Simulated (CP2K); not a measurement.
# NbAs2 (C2/m) in CP2K: relaxation of cell and atoms with PBEsol

Aim: the relaxation of cell and atoms of NbAs2 with PBEsol.

All numbers are computed with CP2K 2026.2; they aren't measurements. Logs are shortened: lines on timing, memory, paths and dates and some standing lists are left out, and cuts for length are marked.

## Step 1: The crystal as given

The structure is monoclinic, space group C2/m (No. 12). Conventional cell: a = 9.368 Å, b = 3.396 Å, c = 7.799 Å, α = 90.00°, β = 119.42°, γ = 90.00°. Nb (site symmetry m) is surrounded by 8 As at 2.66 to 2.74 Å and 1 Nb at 3.04 Å. As (site symmetry m) is surrounded by 1 As at 2.44 Å and 3 Nb at 2.66 to 2.67 Å. As (site symmetry m) has 5 Nb at 2.70 to 2.74 Å and 3 As at 2.98 to 3.07 Å as nearest neighbours.

## Step 2: Relaxation of cell and atoms, PBEsol

Input file nbas2_vcrelax.inp:

```
&GLOBAL
  PROJECT nbas2_vcrelax
  RUN_TYPE CELL_OPT
  PRINT_LEVEL LOW
&END GLOBAL
&FORCE_EVAL
  METHOD QS
  STRESS_TENSOR ANALYTICAL
  &DFT
    BASIS_SET_FILE_NAME BASIS_MOLOPT_UZH
    POTENTIAL_FILE_NAME POTENTIAL_UZH
    &MGRID
      CUTOFF 450
      REL_CUTOFF 60
      NGRIDS 5
    &END MGRID
    &QS
      METHOD GPW
      EPS_DEFAULT 1.0E-10
      EXTRAPOLATION USE_PREV_P
    &END QS
    &KPOINTS
      SCHEME MONKHORST-PACK 7 7 3
      GAMMA_CENTERED T
    &END KPOINTS
    &SCF
      SCF_GUESS ATOMIC
      EPS_SCF 1.0E-6
      MAX_SCF 100
      ADDED_MOS 24
      CHOLESKY OFF
      EPS_EIGVAL 1.0E-7
      &DIAGONALIZATION ON
        ALGORITHM STANDARD
      &END DIAGONALIZATION
      &MIXING ON
        METHOD BROYDEN_MIXING
        ALPHA 0.4
        BETA 1.5
        NBUFFER 8
      &END MIXING
      &SMEAR ON
        METHOD FERMI_DIRAC
        ELECTRONIC_TEMPERATURE 580.23
      &END SMEAR
    &END SCF
    &XC
      &XC_FUNCTIONAL
        &GGA_X_PBE_SOL
        &END GGA_X_PBE_SOL
        &GGA_C_PBE_SOL
        &END GGA_C_PBE_SOL
      &END XC_FUNCTIONAL
    &END XC
    &PRINT
      &KPOINTS ON
      &END KPOINTS
      &MULLIKEN ON
        &EACH
          CELL_OPT 0
        &END EACH
        ADD_LAST NUMERIC
      &END MULLIKEN
      &MO ON
        ENERGIES T
        OCCUPATION_NUMBERS T
        &EACH
          QS_SCF 0
          CELL_OPT 0
        &END EACH
        ADD_LAST NUMERIC
      &END MO
    &END PRINT
  &END DFT
  &SUBSYS
    &CELL
      A 4.9822745810 0.0000000000 0.0000000000
      B 3.8248899555 3.1926911577 0.0000000000
      C -3.6015830467 -1.3056123000 6.7932596800
      PERIODIC XYZ
    &END CELL
    &COORD
      SCALED
      Nb  0.8426000000 0.8426000000 0.8035000000
      Nb  0.1574000000 0.1574000000 0.1965000000
      As  0.1400000000 0.1400000000 0.5280000000
      As  0.8600000000 0.8600000000 0.4720000000
      As  0.5941000000 0.5941000000 0.8916000000
      As  0.4059000000 0.4059000000 0.1084000000
    &END COORD
    &KIND Nb
      BASIS_SET TZVP-MOLOPT-PBE-GTH-q13
      POTENTIAL GTH-PBE-q13
    &END KIND
    &KIND As
      BASIS_SET TZVP-MOLOPT-PBE-GTH-q5
      POTENTIAL GTH-PBE-q5
    &END KIND
    &PRINT
      &ATOMIC_COORDINATES ON
      &END ATOMIC_COORDINATES
      &CELL ON
      &END CELL
    &END PRINT
  &END SUBSYS
  &PRINT
    &FORCES ON
    &END FORCES
    &STRESS_TENSOR ON
    &END STRESS_TENSOR
  &END PRINT
&END FORCE_EVAL
&MOTION
  &CELL_OPT
    OPTIMIZER BFGS
    MAX_ITER 40
    MAX_FORCE [eV*angstrom^-1] 0.05
    RMS_FORCE [eV*angstrom^-1] 0.05
    MAX_DR 1.0E-2
    RMS_DR 1.0E-2
    EXTERNAL_PRESSURE [bar] 0.0
    PRESSURE_TOLERANCE [bar] 500
    KEEP_SPACE_GROUP T
  &END CELL_OPT
  &PRINT
    &TRAJECTORY ON
    &END TRAJECTORY
    &CELL ON
    &END CELL
    &FORCES ON
    &END FORCES
    &STRESS ON
    &END STRESS
    &RESTART OFF
    &END RESTART
    &RESTART_HISTORY OFF
    &END RESTART_HISTORY
  &END PRINT
&END MOTION
```

Potentials or basis: POTENTIAL_UZH Nb GTH-PBE-q13, As GTH-PBE-q5; TZVP-MOLOPT-PBE-GTH basis.

Launch:

```sh
> OMP_NUM_THREADS=1 mpirun -n 3 cp2k.psmp -i nbas2_vcrelax.inp -o nbas2_vcrelax.out
```

nbas2_vcrelax.out:

```text

 CP2K| version string:                                       CP2K version 2026.2
 CP2K| Input file name                                         nbas2_vcrelax.inp

 GLOBAL| Force Environment number                                              1
 GLOBAL| Basis set file name                                    BASIS_MOLOPT_UZH
 GLOBAL| Potential file name                                       POTENTIAL_UZH
 GLOBAL| MM Potential file name                                     MM_POTENTIAL
 GLOBAL| Coordinate file name                                      __STD_INPUT__
 GLOBAL| Method name                                                        CP2K
 GLOBAL| Project name                                              nbas2_vcrelax
 GLOBAL| Run type                                                       CELL_OPT
 GLOBAL| FFT library                                                       FFTW3
 GLOBAL| Diagonalization library                                       ScaLAPACK
 GLOBAL| Cholesky decomposition library                                ScaLAPACK
 GLOBAL| DGEMM library                                                      BLAS
 GLOBAL| Direct generalized diagonalization requested                          F
 GLOBAL| Matrix multiplication library                                 ScaLAPACK
 GLOBAL| Global print level                                                  LOW
 GLOBAL| Total number of message passing processes                             3
 GLOBAL| Number of threads for this process                                    1
 GLOBAL| CPU model name                                                  UNKNOWN

 CELL| Volume [angstrom^3]:                                           108.059458
 CELL| Vector a [angstrom]:       4.982     0.000     0.000   |a| =     4.982275
 CELL| Vector b [angstrom]:       3.825     3.193     0.000   |b| =     4.982275
 CELL| Vector c [angstrom]:      -3.602    -1.306     6.793   |c| =     7.799000
 CELL| Angle (b,c), alpha [degree]:                                   117.503359
 CELL| Angle (a,c), beta  [degree]:                                   117.503359
 CELL| Angle (a,b), gamma [degree]:                                    39.852242
 CELL| Numerically orthorhombic:                                              NO
 CELL| Periodicity                                                           XYZ

 CELL_REF| Volume [angstrom^3]:                                       108.059458
 CELL_REF| Vector a [angstrom     4.982     0.000     0.000   |a| =     4.982275
 CELL_REF| Vector b [angstrom     3.825     3.193     0.000   |b| =     4.982275
 CELL_REF| Vector c [angstrom    -3.602    -1.306     6.793   |c| =     7.799000
 CELL_REF| Angle (b,c), alpha [degree]:                               117.503359
 CELL_REF| Angle (a,c), beta  [degree]:                               117.503359
 CELL_REF| Angle (a,b), gamma [degree]:                                39.852242
 CELL_REF| Numerically orthorhombic:                                          NO
 CELL_REF| Periodicity                                                       XYZ

 GENERATE|  Preliminary Number of Bonds generated:                             0
 GENERATE|  Achieved consistency in connectivity generation.

 *******************************************************************************
 *******************************************************************************
 **            Copyright (C) by CP2K developers group (2000-2026)             **
 *******************************************************************************

 TOTAL NUMBERS AND MAXIMUM NUMBERS

  Total number of            - Atomic kinds:                                   2
                             - Atoms:                                          6
                             - Shell sets:                                     6
                             - Shells:                                        50
                             - Primitive Cartesian functions:                 28
                             - Cartesian basis functions:                    154
                             - Spherical basis functions:                    138

  Maximum angular momentum of- Orbital basis functions:                        3
                             - Local part of the GTH pseudopotential:          2
                             - Non-local part of the GTH pseudopotential:      4

 MODULE QUICKSTEP: ATOMIC COORDINATES IN ANGSTROM

   Atom Kind Element         X             Y             Z       Z(eff)     Mass
      1    1 Nb   41      4.527045      1.641102      5.458384  13.0000  92.9064
[... 470 lines left out ...]
 OPT| Maximum step size is converged                                          NO
 OPT|
 OPT| RMS step size                                                 0.0108679070
 OPT| Convergence limit for RMS step size                           0.0100000000
 OPT| RMS step size is converged                                              NO
 OPT|
 OPT| Maximum gradient                                              0.0014969331
 OPT| Convergence limit for maximum gradient                        0.0009723453
 OPT| Maximum gradient is converged                                           NO
 OPT|
 OPT| RMS gradient                                                  0.0005878839
 OPT| Convergence limit for RMS gradient                            0.0009723453
 OPT| RMS gradient is converged                                              YES
 OPT|
 OPT| Pressure deviation [bar]                                   4953.9334491735
 OPT| Pressure tolerance [bar]                                    500.0000000000
 OPT| Pressure is converged                                                   NO
 OPT| **************************************************************************
[... 232 lines left out ...]
 OPT| **************************************************************************
 OPT| Step number                                                              4
 OPT| Optimization method                                                   BFGS
 OPT| Total energy [hartree]                                     -138.4211965332
 OPT| Internal pressure [bar]                                    2417.1677674381
 OPT| Effective energy change [hartree]                            -0.0000238423
 OPT| Predicted energy change [hartree]                            -0.0000175006
 OPT| Scaling factor                                                0.0000000000
 OPT| Step size                                                     0.0101463812
 OPT| Trust radius                                                  0.4724315332
 OPT| Decrease in energy                                                     YES
 OPT|
 OPT| Maximum step size                                             0.0101463812
 OPT| Convergence limit for maximum step size                       0.0100000000
 OPT| Maximum step size is converged                                          NO
 OPT|
 OPT| RMS step size                                                 0.0036423760
 OPT| Convergence limit for RMS step size                           0.0100000000
 OPT| RMS step size is converged                                             YES
 OPT|
 OPT| Maximum gradient                                              0.0009786957
 OPT| Convergence limit for maximum gradient                        0.0009723453
 OPT| Maximum gradient is converged                                           NO
 OPT|
 OPT| RMS gradient                                                  0.0004966787
 OPT| Convergence limit for RMS gradient                            0.0009723453
 OPT| RMS gradient is converged                                              YES
 OPT|
 OPT| Pressure deviation [bar]                                   2417.1677674381
 OPT| Pressure tolerance [bar]                                    500.0000000000
 OPT| Pressure is converged                                                   NO
 OPT| **************************************************************************
[... 237 lines left out ...]
 OPT| Scaling factor                                                0.0000000000
 OPT| Step size                                                     0.0065498324
 OPT| Trust radius                                                  0.4724315332
 OPT| Decrease in energy                                                     YES
 OPT|
 OPT| Maximum step size                                             0.0065498324
 OPT| Convergence limit for maximum step size                       0.0100000000
 OPT| Maximum step size is converged                                         YES
 OPT|
 OPT| RMS step size                                                 0.0024426574
 OPT| Convergence limit for RMS step size                           0.0100000000
 OPT| RMS step size is converged                                             YES
 OPT|
 OPT| Maximum gradient                                              0.0009248745
 OPT| Convergence limit for maximum gradient                        0.0009723453
 OPT| Maximum gradient is converged                                          YES
 OPT|
 OPT| RMS gradient                                                  0.0003899570
 OPT| Convergence limit for RMS gradient                            0.0009723453
 OPT| RMS gradient is converged                                              YES
 OPT|
 OPT| Pressure deviation [bar]                                    453.5446106305
 OPT| Pressure tolerance [bar]                                    500.0000000000
 OPT| Pressure is converged                                                  YES
 OPT| **************************************************************************

 *******************************************************************************
 ***                    GEOMETRY OPTIMIZATION COMPLETED                      ***
 *******************************************************************************

 write_final_structure: Optimization converged, writing XYZ file gladly:
  nbas2_vcrelax-FINAL-1_6.xyz

 write_final_structure: Optimization converged, writing CIF file gladly:
  nbas2_vcrelax-FINAL-1_6.cif

 write_final_structure: Done!

                    Reevaluating energy at the minimum

 CELL| Volume [angstrom^3]:                                           108.723333
 CELL| Vector a [angstrom]:       5.001     0.000     0.000   |a| =     5.000974
 CELL| Vector b [angstrom]:       3.851     3.191     0.000   |b| =     5.000989
 CELL| Vector c [angstrom]:      -3.606    -1.307     6.813   |c| =     7.818600
 CELL| Angle (b,c), alpha [degree]:                                   117.500060
 CELL| Angle (a,c), beta  [degree]:                                   117.461387
 CELL| Angle (a,b), gamma [degree]:                                    39.646038
 CELL| Numerically orthorhombic:                                              NO
 CELL| Periodicity                                                           XYZ
[... 772 lines left out ...]
 MO|     46               0.902330              24.553650               0.000000
 MO|     47               0.927482              25.238073               0.000000
 MO| Sum:                                                              46.000000
 MO| E(Fermi):            0.354753 a.u.          9.653308 eV

 [... the levels of further k-points ...]

 !-----------------------------------------------------------------------------!
                     Mulliken Population Analysis

 #  Atom  Element  Kind  Atomic population                           Net charge
       1     Nb       1         13.070703                             -0.070703
       2     Nb       1         13.070703                             -0.070703
       3     As       2          4.921505                              0.078495
       4     As       2          4.921505                              0.078495
       5     As       2          5.007792                             -0.007792
       6     As       2          5.007792                             -0.007792
 # Total charge                             46.000000                  0.000000

 !-----------------------------------------------------------------------------!

 ENERGY| Total FORCE_EVAL ( QS ) energy [hartree]           -138.421224222472773
```

It took 4.1 min on 3 MPI ranks of Arm Neoverse V1, shared host.

What came out:

- Free energy: -3766.6331 eV
- Relaxed volume: 18.12 Å³/atom
- Relaxed cell: a = 5.001 Å, b = 5.001 Å, c = 7.819 Å, α = 117.50°, β = 117.46°, γ = 39.65°
- Space group after relaxing (to 0.05 Å): C2/m (No. 12)
- Energy gained by relaxing: 1.6 meV/atom
- Ionic steps: 8
- Pressure after relaxing: 0.0 GPa
- Largest force after relaxing: 0.058 eV/Å
- Band gap on the k mesh: none (metal or under the smearing width)
- Mulliken charges: Nb -0.07; As +0.08, -0.01 e

Forces on the atoms (eV/Å):
```
Nb  -0.030 -0.011 -0.048
Nb   0.030  0.011  0.048
As  -0.004 -0.005 -0.002
As   0.004  0.005  0.002
As   0.005 -0.001  0.021
As  -0.005  0.001 -0.021
```

Step by step:
| step | energy change (eV) | largest force (eV/Å) | volume (Å³) |
| --- | --- | --- | --- |
| 1 | 0.0000 | 0.2587 | 108.06 |
| 2 | -0.0021 | 0.2114 | 108.12 |
| 3 | -0.0082 | 0.0466 | 108.47 |
| 4 | -0.0085 | 0.0441 | 108.52 |
| 5 | -0.0091 | 0.0541 | 108.64 |
| 6 | -0.0096 | 0.0528 | 108.70 |
| 7 | -0.0098 | 0.0576 | 108.72 |
| 8 | -0.0099 | 0.0576 | 108.72 |

Final structure:
```xyz
6
Lattice="5.0010 0.0000 0.0000 3.8508 3.1908 0.0000 -3.6056 -1.3071 6.8134" Properties=species:S:1:pos:R:3 pbc="T T T"
Nb    4.5654    1.6398    5.4867
Nb    0.6807    0.2440    1.3267
As   -0.6484   -0.2376    3.6029
As    5.8946    2.1214    3.2105
As    2.0504    0.7326    6.0699
As    3.1957    1.1512    0.7435
```

Caveat: Mulliken charges move with the basis; the potentials were made for another functional, which shifts forces and pressure; the basis of atomic orbitals isn't converged, which shifts pressures, moduli and gaps.
